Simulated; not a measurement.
The system is AgI.

```
I Ag
1.0
     0.00000    3.23650    3.23650
     3.23650    0.00000    3.23650
     3.23650    3.23650    0.00000
I Ag
1 1
Direct
  0.75000 0.75000 0.75000
  0.00000 0.00000 0.00000
```

Measurements of this composition are mostly on another form, of space group No. 229.

Base run:

* Program: an electronic-structure code
* Functional: PBEsol
* Potentials or basis: all-electron LAPW, scalar-relativistic
* Cutoff: 251 eV (chosen from the basis error)
* Basis error allowed: 0.001 eV/atom
* k mesh: 7 × 7 × 7
* Occupations: fermi-dirac, width 0.05 eV
* Spin: no spin polarisation
* Hubbard terms: Ag d U = 8 eV

Its results: band gap on the k mesh 1.91 eV, direct; pressure 0.7 GPa.

Question: The run is repeated on the same cell with these changes: hubbard terms from Ag d U = 8 eV to Ag d U = 2 eV. What comes out?

Answer: Band gap on the k mesh 1.45 eV, direct; pressure 0.0 GPa.

Caveats: U is the effective U less J, on atomic orbitals that reach past the spheres; spin-orbit coupling is left out, which moves the levels of the heavy elements.

Run times: of two timed runs behind this (inputs of 2 atoms), the shorter took 11 s of wall time and the longer 12 s, on one thread of Intel Xeon Platinum 8488C (Sapphire Rapids). The hosts were shared, so the times are rough. The program was a development build.
